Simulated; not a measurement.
Input and command of a calculation (plane waves; scalar-relativistic PAW potentials unless the input names others):

```yaml
crystal:
  lattice:
    - [6.4340885832, -1.9102044668, 0.0101819151]
    - [6.4340885832, 1.9102044668, 0.0101819151]
    - [-0.0519054311, 0.0, 3.9579914089]
  atoms:
    - { symbol: Nb, position: [0.8431053763, 0.8411875475, 0.9296502864], spin: 2.0 }
    - { symbol: Nb, position: [0.1363972797, 0.1604435709, 0.0555362609] }
    - { symbol: O, position: [0.9283494604, 0.7996493288, 0.4493771571] }
    - { symbol: O, position: [0.1288192979, 0.1663942747, 0.5436148501] }
    - { symbol: O, position: [-0.0272196673, 0.0119322537, 0.012128809] }
    - { symbol: O, position: [0.6822930469, 0.6809335992, 0.0032302969] }
    - { symbol: O, position: [0.308255206, 0.3394594251, 1.0064623397] }
basis:
  ecutwfc: 420
kpoints:
  mp_grid: { grid: [8, 8, 8] }
hamiltonian:
  xc: pbesol
scf:
  occupations: { method: gaussian, width: 0.05 }
  max_iter: 60
output:
  forces: true
  eigenvalues: true
  stress: true
```

```bash
dft run input.yaml --threads 2 --pin off --max-ram 5120MiB --backend cpu --events-out ev --progress --plain --runs-dir out
```

Q: What is wrong with this input?

A: The program refuses it, because of a moment without spin polarisation (crystal.atoms[0].spin: not typed → 2.0). Without that key it is accepted.

Abridged log:
```
Error: inconsistent input (magnetization.spin_polarized): false but per-atom `spin:`, `per_species`, `initial_magnetization`, `magnetic_field`, or `spin_locking` is set
```